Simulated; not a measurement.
**Debugging a calculation of Al$_{2}$Ru**

The input below was meant for crystalline Al$_{2}$Ru, with r2SCAN, plane waves and PAW.

```yaml
crystal:
  lattice:
    - [-1.56042162, 1.56042162, 4.22180559]
    - [1.56042162, -1.56042162, 4.22180559]
    - [1.56042162, 1.56042162, -4.22180559]
  atoms:
    - { symbol: Al, position: [0.6642385212, 0.6812040265, 0.1034085016] }
    - { symbol: Al, position: [0.2802211979, 0.301525907, -0.0708641331] }
    - { symbol: Ru, position: [0.0518818074, 0.0412889164, 0.047278825] }
basis:
  ecutwfc: 500
kpoints:
  mp_grid: { grid: [10, 10, 10] }
hamiltonian:
  xc: r2scan
scf:
  occupations: { method: gaussian, width: 0.1 }
output:
  forces: true
  stress: true
  eigenvalues: true
relax:
  adjacent_minimum: "off"
  f_tol: 0.005
  max_steps: 1
  cell: { stress_tol: 0.05 }
```

Command:

```bash
dft run input.yaml --threads 1 --pin off --max-ram 2560MiB --backend cpu --events-out ev --progress --plain --runs-dir out
```

From the log (HF is the Harris–Foulkes energy, dr2 the density residual in eV):

```text
Basis set: ecut = 500 eV, 1047 PW (Γ), FFT grids on a1+a3, a2+a3, a3, exchange–correlation on 96×96×144 points (64 copies of the dense FFT grid, shifted against one another)
Bands: 15, of which v1, the nominal top of the filled ones, is band 11 counted from 1 (10 counted from 0)
Symmetry: 1 space group operations
Space group: P1 (ITA 1), of the structure as read, at distance tolerance 3.5e-5 Å
k-points: 504 of 1000 (time reversal used)
PAW frozen core: Al, regenerated for the run's functional (the file was generated under x = pbe(κ = 0.804, μ = 0.2195), c = pbe(β = 0.0667))
PAW frozen core: Ru, regenerated for the run's functional (the file was generated under x = pbe(κ = 0.804, μ = 0.2195), c = pbe(β = 0.0667))
Initial density: superposition of atomic densities, corrected by the library's trained network
SCF iter   1: HF=-6972.445512 eV  Δρ=1.02e-2  dr2=2.71e-2  dr2_τ=4.27e-2
SCF iter   2: HF=-6972.479229 eV  Δρ=5.63e-3  dr2=9.55e-3  dr2_τ=3.46e-4
SCF iter   3: HF=-6972.478446 eV  Δρ=2.30e-3  dr2=2.72e-3  dr2_τ=3.48e-4
SCF iter   4: HF=-6972.477953 eV  Δρ=6.51e-4  dr2=8.46e-5  dr2_τ=7.01e-6
   ...
SCF iter   8: HF=-6972.477943 eV  Δρ=1.58e-6  dr2=1.05e-9  dr2_τ=7.47e-11
SCF iter   9: HF=-6972.477943 eV  Δρ=5.48e-7  dr2=1.74e-10  dr2_τ=6.98e-12
SCF iter  10: F=-6972.477943 eV  HF=-6972.477943 eV  Δρ=1.22e-7  dr2=4.96e-12  dr2_τ=5.02e-13
SCF 1 converged in 10 iterations: F = -6972.477943 eV  dr2 = 4.96e-12
relax step   1: F+E_penalty+E_count = -6972.47794346 eV  Δ(F+E_penalty+E_count) = +0.000e0 eV  max|allowed force component| = 3.544e0 eV/Å  Δτ_max = 0.0000 Å  P = +16.910 GPa  Ω = 41.119 Å³  (10 SCF iters, accepted)
Step failed. What follows is not a result of the run: it is the report of the last solve that finished, which converged after 10 SCF iterations.
Free energy (F): -6972.477943 eV
E sigma→0 (E₀):  -6972.475845 eV
Entropy (-TS):   -0.004197 eV (-1.399 meV/atom)
Fermi energy:    14.180050 eV
--- Forces (eV/Å), atoms counted from 1 ---
  atom   1  Al    -2.32063159    -1.19467727     3.54393398
  atom   2  Al     0.75461714     0.85710866    -0.01969261
  atom   3  Ru     1.56601524     0.33756932    -3.52423850
--- Stress (GPa, compression-positive) ---
       14.150974       4.167202      -2.253113
        4.167202      15.687075       1.118380
       -2.253113       1.118380      20.893074
  P = ⅓ Tr σ = 16.9104 GPa (169.104 kbar)
```

**Question.** Which fault does the input hold?
A. A relaxation cut at too few steps
B. A smearing wider than the gap allows
C. A key that the program doesn't know
D. A Hubbard U on a species that isn't in the cell
E. Too few SCF iterations allowed

**Answer.** A. Forces or stress still stood over their tolerances at the last step allowed. The cure is more steps.

Fix:

```diff
 relax:
-  max_steps: 1
+  max_steps: 100
```

Result of the mended run: a pressure of 0.01 GPa, a gap on the mesh of 0.08 eV.

Time of the mended run: 2.3 min on 1 thread of AMD EPYC 9R45 96-Core Processor (Zen 5), on a shared host, peak memory 0.88 GiB.